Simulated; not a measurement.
Crystal: MgTe.

```
CELL_PARAMETERS angstrom
0.00000 2.97240 2.97240
2.97240 0.00000 2.97240
2.97240 2.97240 0.00000
ATOMIC_POSITIONS crystal
Te 0.50000 0.50000 0.50000
Mg 0.00000 0.00000 0.00000
```

The cell comes from a database or a generator and needn't be the stable form of this composition.

```yaml
Program: an electronic-structure code
Task: relaxation of cell and atoms
Functional: PBEsol
Dispersion: D3(BJ)
Potentials_or_basis: built-in PAW
Cutoff: "420 eV (not typed: the program's choice for these potentials)"
k_mesh: 8 × 8 × 8
Occupations: fermi-dirac, width 0.05 eV
Spin: no spin polarisation
```

At the start: volume 26.26 Å³/atom.

Problem. How do energy, volume and symmetry change on relaxing?

Solution. It ends after 5 steps and the volume is 24.59 Å³/atom (-6.4 %); space group Fm-3m (No. 225, to 0.05 Å).

The path:
| step | energy change (eV) | largest force (eV/Å) | volume (Å³) |
| --- | --- | --- | --- |
| 1 | 0.0000 | 0.0000 | 52.52 |
| 2 | -0.0311 | 0.0000 | 48.10 |
| 3 | -0.0351 | 0.0000 | 49.30 |
| 4 | -0.0352 | 0.0000 | 49.18 |
| 5 | -0.0348 | 0.0000 | 49.18 |

Final structure:
```yaml
crystal:
  lattice:
    - [0.00000, 2.90798, 2.90798]
    - [2.90798, 0.00000, 2.90798]
    - [2.90798, 2.90798, 0.00000]
  atoms:
    - { symbol: Te, position: [0.50000, 0.50000, 0.50000] }
    - { symbol: Mg, position: [0.00000, 0.00000, 0.00000] }
```

Caveat: the plane-wave basis is chosen anew once the cell has moved, so the energies of steps on either side of that aren't comparable; the PAW data sets come from PBE, with cores solved anew for the run's functional, which leaves a small shift of forces and pressure.

The PBEsol+D3(BJ) cell relaxation behind this (2 atoms in its input) took 3.4 s (wall time) on 2 threads of Intel Xeon 6975P-C (Granite Rapids), with a peak memory of 0.39 GiB. Command: `dft run input.yaml --threads 2 --pin off --max-ram 5632MiB --backend cpu --events-out ev --progress --plain --runs-dir out`. The host was shared, and the program was a development build.
